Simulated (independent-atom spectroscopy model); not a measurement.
Calculated with the Sherman equation for a thick sample under monochromatic light: primary fluorescence only, ideal detector. Only a fixed set of main lines is modelled (Kα, Kβ; from Sc Lℓ, Lη, Lα, Lβ1-4,6,15, Lγ1-3; from Gd Mα and Mβ, which are rough), and Siegbahn partners within 80 eV are merged at their weighted mean. Lines under 1 keV or 0.3 % are left out. Conditions: 17.479 keV photons, incidence 45°, take-off 45° from the surface.

Q: Every element of the compound shows at least one peak. Which elements are present, and in what ratio?

```
energy (keV)  relative intensity
       2.307                 1.8
       4.289                 3.0
       4.730                 1.5
       4.838               100.0
       5.263                71.0
       5.276                15.1
       5.363                23.8
       5.434                 1.2
       5.613                22.5
       6.054                 7.4
       6.335                 4.7
```

A: CeS. Assignments: 2.307 S Kα1,2, 4.289 Ce Lℓ, 4.730 Ce Lη, 4.838 Ce Lα1,2, 5.263 Ce Lβ1, 5.276 Ce Lβ4, 5.363 Ce Lβ3, 5.434 Ce Lβ6, 5.613 Ce Lβ2,15, 6.054 Ce Lγ1, 6.335 Ce Lγ2,3. In a thick sample the intensity ratios also depend on absorption in the matrix, so the composition follows only by matching a full calculation.
